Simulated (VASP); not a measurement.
# InHg (R-3m) in VASP: single point with PBEsol

Aim: the single point of InHg with PBEsol.

Program: VASP 6.6.1. These are calculated values, not measurements. Logs are shortened: lines on timing, memory, paths and dates and some standing lists are left out, and cuts for length are marked.

## (1) The crystal as given

The structure is trigonal, space group R-3m (No. 166). The conventional cell has a = 3.628 Å, b = 3.628 Å, c = 12.968 Å, α = 90.00°, β = 90.00°, γ = 120.00°. In (site symmetry -3m) has 6 Hg at 3.01 Å as nearest neighbours. Hg (site symmetry -3m) has 6 In at 3.01 Å as nearest neighbours.

## (2) Single point, PBEsol

INCAR reads:

```
SYSTEM = InHg
  PREC = Accurate
  ENCUT = 520
  EDIFF = 1E-7
  ISMEAR = 0
  SIGMA = 0.1
  LREAL = .False.
  LASPH = .True.
  NELM = 60
  ALGO = Fast
  ISIF = 2
  LWAVE = .False.
  LCHARG = .True.
  GGA = PS
  LELF = .True.
  LVHAR = .True.
  NBANDS = 20
```

KPOINTS reads:

```
regular mesh
0
Gamma
  15 15 15
  0 0 0
```

POSCAR reads:

```
InHg
1.0
    1.8137744227      1.0471831512      4.3225040644
   -1.8137744227      1.0471831512      4.3225040644
    0.0000000000     -2.0943663023      4.3225040644
In Hg
1 1
Direct
    0.5000000000      0.5000000000      0.5000000000
    0.0000000000      0.0000000000      0.0000000000
```

Potentials or basis: VASP PAW PBE potentials, release 64 (In_d, Hg).

The run is started by

```sh
cat potpaw_PBE.64/In_d/POTCAR potpaw_PBE.64/Hg/POTCAR > POTCAR
mpirun -np 1 vasp_std > vasp.out
```

OUTCAR:

```text
SYSTEM = InHg
   PREC = Accurate
   ENCUT = 520
   EDIFF = 1E-7
   ISMEAR = 0
   LREAL = .False.
   LASPH = .True.
   NELM = 60
   ISIF = 2
   GGA = PS

 ion  position               nearest neighbor table
   1  0.500  0.500  0.500-   2 3.01   2 3.01   2 3.01   2 3.01   2 3.01   2 3.01
   2  0.000  0.000  0.000-   1 3.01   1 3.01   1 3.01   1 3.01   1 3.01   1 3.01

  LATTYP: Found a trigonal (rhomboedric) cell.
 ALAT       =     4.8031668298
 COS(alpha) =     0.7148054648

  Lattice vectors:

 A1 = (   1.8137744227,   1.0471831512,   4.3225040644)
 A2 = (  -1.8137744227,   1.0471831512,   4.3225040644)
 A3 = (   0.0000000000,  -2.0943663023,   4.3225040644)

Analysis of symmetry for initial positions (statically):
=====================================================================
 Subroutine PRICEL returns:
 Original cell was already a primitive cell.

 Routine SETGRP: Setting up the symmetry group for a
 trigonal (rhombohedral) supercell.

 Subroutine GETGRP returns: Found 12 space group operations
 (whereof 12 operations were pure point group operations)
 out of a pool of 12 trial point group operations.

The static configuration has the point symmetry D_3d.

Analysis of symmetry for dynamics (positions and initial velocities):
=====================================================================
 Subroutine PRICEL returns:
 Original cell was already a primitive cell.

 Routine SETGRP: Setting up the symmetry group for a
 trigonal (rhombohedral) supercell.

 Subroutine GETGRP returns: Found 12 space group operations
 (whereof 12 operations were pure point group operations)
 out of a pool of 12 trial point group operations.

The dynamic configuration has the point symmetry D_3d.

 Subroutine INISYM returns: Found 12 space group operations
 (whereof 12 operations are pure point group operations),
 and found     1 'primitive' translations

----------------------------------------------------------------------------------------

                                     Primitive cell

  volume of cell :      49.2598

  direct lattice vectors                    reciprocal lattice vectors
     1.813774423  1.047183151  4.322504064     0.275668238  0.159157132  0.077115794
    -1.813774423  1.047183151  4.322504064    -0.275668238  0.159157132  0.077115794
     0.000000000 -2.094366302  4.322504064     0.000000000 -0.318314263  0.077115794

  length of vectors
     4.803166830  4.803166830  4.803166830     0.327522237  0.327522237  0.327522237

  position of ions in fractional coordinates (direct lattice)
     0.500000000  0.500000000  0.500000000
     0.000000000  0.000000000  0.000000000

  ion indices of the primitive-cell ions
   primitive index   ion index
                 1           1
                 2           2

----------------------------------------------------------------------------------------

 KPOINTS: regular mesh

Automatic generation of k-mesh.
 Grid dimensions read from file:
 generate k-points for:   15   15   15

 Generating k-lattice:

  Cartesian coordinates                     Fractional coordinates (reciprocal lattice)
     0.018377883  0.010610475  0.005141053     0.066666667  0.000000000  0.000000000
    -0.018377883  0.010610475  0.005141053     0.000000000  0.066666667  0.000000000
     0.000000000 -0.021220951  0.005141053    -0.000000000 -0.000000000  0.066666667

  Length of vectors
     0.021834816  0.021834816  0.021834816

  Shift w.r.t. Gamma in fractional coordinates (k-lattice)
     0.000000000  0.000000000  0.000000000

 Subroutine IBZKPT returns following result:
 ===========================================

 Found    344 irreducible k-points:

 Following reciprocal coordinates:
            Coordinates               Weight
  0.000000  0.000000  0.000000      1.000000
  0.066667  0.000000  0.000000      6.000000
  0.133333  0.000000  0.000000      6.000000
  0.200000  0.000000  0.000000      6.000000
  0.266667  0.000000  0.000000      6.000000
  0.333333  0.000000  0.000000      6.000000
[... 16 lines left out ...]
  0.133333  0.133333  0.000000      6.000000
  0.200000  0.133333  0.000000     12.000000
 [... further k-points ...]
   k-points           NKPTS =    344   k-points in BZ     NKDIM =    344   number of bands    NBANDS=     20
   number of dos      NEDOS =    301   number of ions     NIONS =      2
   total plane-waves  NPLWV =  46656
   dimension x,y,z NGX =    36 NGY =   36 NGZ =   36
   dimension x,y,z NGXF=    72 NGYF=   72 NGZF=   72
   ions per type =               1   1
   NGX,Y,Z   is equivalent  to a cutoff of  12.46, 12.46, 12.46 a.u.
   NGXF,Y,Z  is equivalent  to a cutoff of  24.92, 24.92, 24.92 a.u.
 SYSTEM =  InHg
   PREC   = accura    normal or accurate (medium, high low for compatibility)
   ISTART =      0    job   : 0-new  1-cont  2-samecut
   ICHARG =      2    charge: 1-file 2-atom 10-const
   ISPIN  =      1    spin polarized calculation?
   LNONCOLLINEAR =      F non collinear calculations
   LSORBIT =      F    spin-orbit coupling
   LASPH  =      T    aspherical Exc in radial PAW
   ENCUT  =  520.0 eV  38.22 Ry    6.18 a.u.   8.93  8.93  8.93*2*pi/ulx,y,z
   NELM   =     60;   NELMIN=  2; NELMDL= -5     # of ELM steps
   EDIFF  = 0.1E-06   stopping-criterion for ELM
   LREAL  =      F    real-space projection
   EDIFFG = 0.1E-05   stopping-criterion for IOM
   NSW    =      0    number of steps for IOM
   IBRION =     -1    ionic relax: 0-MD 1-quasi-New 2-CG
   NFREE  =      0    steps in history (QN), initial steepest desc. (CG)
   ISIF   =      2    stress and relaxation
   ISYM   =      2    0-nonsym 1-usesym 2-fastsym
   POTIM  = 0.5000    time-step for ionic-motion
   TEBEG  =    0.0;   TEEND  =   0.0 temperature during run
   PSTRESS=    0.0 pullay stress
   NELECT =      25.0000    total number of electrons
   NUPDOWN=      -1.0000    fix difference up-down
   EMIN   =  10.00;   EMAX   =-10.00  energy-range for DOS
   EFERMI =   0.00;   METHOD = LEGACY
   ISMEAR =     0;   SIGMA  =   0.10  broadening in eV -4-tet -1-fermi 0-gaus
   EFERMI_NEDOS =   21; number of points for ismear=-14 and -15
   IALGO  =     68    algorithm
   IMIX   =      4    mixing-type and parameters
     AMIX     =   0.40;   BMIX     =  1.00
     AMIX_MAG =   1.60;   BMIX_MAG =  1.00
  volume/ion in A,a.u.               =      24.63       166.21
  Fermi-wavevector in a.u.,A,eV,Ry     =   1.305842  2.467684 23.200973  1.705223
  Thomas-Fermi vector in A             =   2.436684
   LORBIT       =      0    0 simple, 1 ext, 2 COOP (PROOUT), +10 PAW based schemes
   GGA     = PS    functional components
   LHFCALC =     F    Hartree Fock is set to
   AEXX    =    0.0000 exact exchange contribution
   IVDW    =     0    specifies the selected vdW correction
   LEPSILON=     F    determine dielectric tensor
   LRPA    =     F    only Hartree local field effects (RPA)
 non-spin polarized calculation
 RMM-DIIS sequential band-by-band and
 Gauss-broadening in eV      SIGMA  =   0.10
  energy-cutoff  :      520.00
  volume of cell :       49.26
 maximum number of plane-waves:      1354
   NGX = 17   NGY = 17   NGZ = 17

 number of electron      25.0000001 magnetization

 Free energy of the ion-electron system (eV)
  ---------------------------------------------------
  ext. energy  EPLUGINS =         0.00000000
  ---------------------------------------------------
  free energy    TOTEN  =        -3.61962028 eV

  energy without entropy =       -3.61556662  energy(sigma->0) =       -3.61759345

 E-fermi :   5.2732     XC(G=0): -10.7280

 val. band max:        5.2665613501   @ k =  -0.2000   0.2667   0.2000
 cond. band min:       5.2819787157   @ k =  -0.2000   0.4667   0.0667
 fundamental gap:      0.0154173656
 Fermi energy:         5.2731963086

 k-point     1 :       0.0000    0.0000    0.0000
  band No.  band energies     occupation
      1      -9.3071      2.00000
      2      -9.3001      2.00000
      3      -9.3001      2.00000
      4      -9.2169      2.00000
      5      -9.2169      2.00000
      6      -4.3650      2.00000
[... 12 lines left out ...]
     19      15.6062      0.00000
     20      16.3376      0.00000

 k-point     2 :       0.0667    0.0000    0.0000
  band No.  band energies     occupation
      1      -9.3044      2.00000
      2      -9.2989      2.00000
      3      -9.2935      2.00000
      4      -9.2197      2.00000
      5      -9.2161      2.00000
      6      -4.2879      2.00000
[... 12 lines left out ...]
     19      15.3407      0.00000
     20      16.7284      0.00000

 k-point     3 :       0.1333    0.0000    0.0000
  band No.  band energies     occupation
      1      -9.3088      2.00000
      2      -9.2835      2.00000
      3      -9.2755      2.00000
      4      -9.2275      2.00000
      5      -9.2132      2.00000
      6      -4.0592      2.00000
[... 12 lines left out ...]
     19      14.9433      0.00000
     20      17.4841      0.00000

 k-point     4 :       0.2000    0.0000    0.0000
  band No.  band energies     occupation
      1      -9.3169      2.00000
      2      -9.2600      2.00000
      3      -9.2525      2.00000
      4      -9.2384      2.00000
      5      -9.2052      2.00000
      6      -3.6899      2.00000
[... 12 lines left out ...]
     19      14.5475      0.00000
     20      18.5472      0.00000

 k-point     5 :       0.2667    0.0000    0.0000
  band No.  band energies     occupation
      1      -9.3265      2.00000
      2      -9.2546      2.00000
      3      -9.2362      2.00000
      4      -9.2292      2.00000
      5      -9.1854      2.00000
      6      -3.2121      2.00000
[... 12 lines left out ...]
     19      14.2201      0.00000
     20      18.9757      0.00000

 k-point     6 :       0.3333    0.0000    0.0000
  band No.  band energies     occupation
      1      -9.3358      2.00000
      2      -9.2667      2.00000
      3      -9.2295      2.00000
      4      -9.2033      2.00000
      5      -9.1572      2.00000
      6      -2.7227      2.00000
[... 12 lines left out ...]
     19      13.9659      0.00000
     20      17.6682      0.00000

 k-point     7 :       0.4000    0.0000   -0.0000
  band No.  band energies     occupation
      1      -9.3431      2.00000
      2      -9.2766      2.00000
      3      -9.2267      2.00000
      4      -9.1827      2.00000
      5      -9.1323      2.00000
      6      -2.4169      2.00000
[... 12 lines left out ...]
     19      13.7585      0.00000
     20      16.3556      0.00000
[... 277 lines left out ...]
 k-point    20 :      -0.2000    0.0667    0.0000
  band No.  band energies     occupation
      1      -9.3159      2.00000
      2      -9.2577      2.00000
      3      -9.2482      2.00000
      4      -9.2391      2.00000
      5      -9.1934      2.00000
      6      -3.4480      2.00000
[... 12 lines left out ...]
     19      15.5465      0.00000
     20      18.0108      0.00000

 k-point    21 :      -0.1333    0.0667    0.0000
  band No.  band energies     occupation
      1      -9.3075      2.00000
      2      -9.2806      2.00000
      3      -9.2594      2.00000
      4      -9.2340      2.00000
      5      -9.2092      2.00000
      6      -3.8630      2.00000
[... 12 lines left out ...]
     19      15.8617      0.00000
     20      17.2193      0.00000

 k-point    22 :      -0.0667    0.0667    0.0000
  band No.  band energies     occupation
      1      -9.3020      2.00000
      2      -9.2967      2.00000
      3      -9.2798      2.00000
      4      -9.2248      2.00000
      5      -9.2150      2.00000
      6      -4.1490      2.00000
[... 12 lines left out ...]
     19      15.8370      0.00000
     20      16.8394      0.00000

 k-point    23 :       0.1333    0.1333    0.0000
  band No.  band energies     occupation
      1      -9.3054      2.00000
      2      -9.2841      2.00000
      3      -9.2784      2.00000
      4      -9.2247      2.00000
      5      -9.2132      2.00000
      6      -4.0047      2.00000
[... 12 lines left out ...]
     19      15.6876      0.00000
     20      17.9581      0.00000

 k-point    24 :       0.2000    0.1333    0.0000
  band No.  band energies     occupation
      1      -9.3049      2.00000
      2      -9.2828      2.00000
      3      -9.2590      2.00000
      4      -9.2309      2.00000
      5      -9.2079      2.00000
      6      -3.7577      2.00000
[... 12 lines left out ...]
     19      16.1892      0.00000
     20      17.7028      0.00000

 [... further k-points ...]

------------------------ aborting loop because EDIFF is reached ----------------------------------------

  FORCE on cell =-STRESS in cart. coord.  units (eV):
  Direction    XX          YY          ZZ          XY          YZ          ZX
  --------------------------------------------------------------------------------------
  -------------------------------------------------------------------------------------
  Total        0.0259101      0.0259101      0.0386696      0.0000000      0.0000000      0.0000000
  in kB        0.8427260      0.8427260      1.2577319      0.0000000      0.0000000      0.0000000
  external PRESSURE =       0.9810613 kB  Pullay stress =       0.0000000 kB

 VOLUME and BASIS-vectors are now :
 -----------------------------------------------------------------------------
  energy-cutoff  :      520.00
  volume of cell :       49.26
      direct lattice vectors                 reciprocal lattice vectors
     1.813774423  1.047183151  4.322504064     0.275668238  0.159157132  0.077115794
    -1.813774423  1.047183151  4.322504064    -0.275668238  0.159157132  0.077115794
     0.000000000 -2.094366302  4.322504064     0.000000000 -0.318314263  0.077115794

 POSITION                                       TOTAL-FORCE (eV/Angst)
 -----------------------------------------------------------------------------------
      0.00000      0.00000      6.48376        -0.000000     -0.000000     -0.000000
      0.00000      0.00000      0.00000         0.000000      0.000000      0.000000
 -----------------------------------------------------------------------------------
    total drift:                                0.000000     -0.000000      0.000000

  FREE ENERGIE OF THE ION-ELECTRON SYSTEM (eV)
  ---------------------------------------------------
  free  energy   TOTEN  =        -3.6196202845 eV

  energy  without entropy=       -3.6155666171  energy(sigma->0) =       -3.61759345
```

Wall time 9.9 min (1 thread of Intel Xeon Platinum 8375C at 2.90GHz (Ice Lake), shared host); peak memory 0.48 GiB.

Results:

- Free energy: -3.6196 eV
- Pressure: 0.1 GPa
- Band gap on the k mesh: none (metal or under the smearing width)

Caveat: the PAW data sets were made with another functional, which shifts forces and pressure a little. The run has no spin-orbit coupling, so splittings on Hg are missing.
